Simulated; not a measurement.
How much do the gradients of TlF depend on the method?

Cell: a structure deposited in the COD whose atoms were relaxed with PBE, the cell held.

```
CELL_PARAMETERS angstrom
3.78283 0.00000 0.00000
0.00000 3.78283 0.00000
0.00000 0.00000 6.12312
ATOMIC_POSITIONS crystal
Tl 0.50000 0.00000 0.25561
Tl 0.00000 0.50000 0.74439
F 0.50000 0.00000 0.85066
F 0.00000 0.50000 0.14934
```

Sites (sets of like atoms) are named by element and the number of their first atom in this list.

First run. Level of theory: DFT, PBE, plane waves and PAW, scalar-relativistic, 420 eV cutoff, Γ-centred 9×9×6 k-points, Fermi–Dirac smearing 0.01 eV.

```csv
site,atom,V_zz (10²¹ V/m²),η
Tl,1,-10.96,0.00
F,3,0.64,0.00
```

Second run. The same atoms and settings, except that the functional is r2SCAN and the cutoff is 500 eV.

Task: What does the second run give?

Result: 

```
site  atom    V_zz     η  change of V_zz
  Tl     1  -11.60  0.00           -0.64
   F     3    0.57  0.00           -0.07
```

The largest change of V_zz is on Tl, from -10.96 to -11.60. In per cent, |V_zz| changes by +6 on Tl, -11 on F (all sites that start above 0.5).

Spin–orbit coupling is left out, which by the program's warning shifts gradients at and beside heavy atoms such as Tl by some per cent, and by up to a factor of two.

Run times: of two timed runs behind this (inputs of 4 atoms), the shorter took 24 s of wall time and the longer 28 s, on one thread of Arm Neoverse V2. Launch command: `dft run input.yaml --threads 1 --pin off --max-ram 3072MiB --backend cpu --events-out ev --progress --plain --runs-dir out`. The hosts were shared with other jobs. The program was a development build.
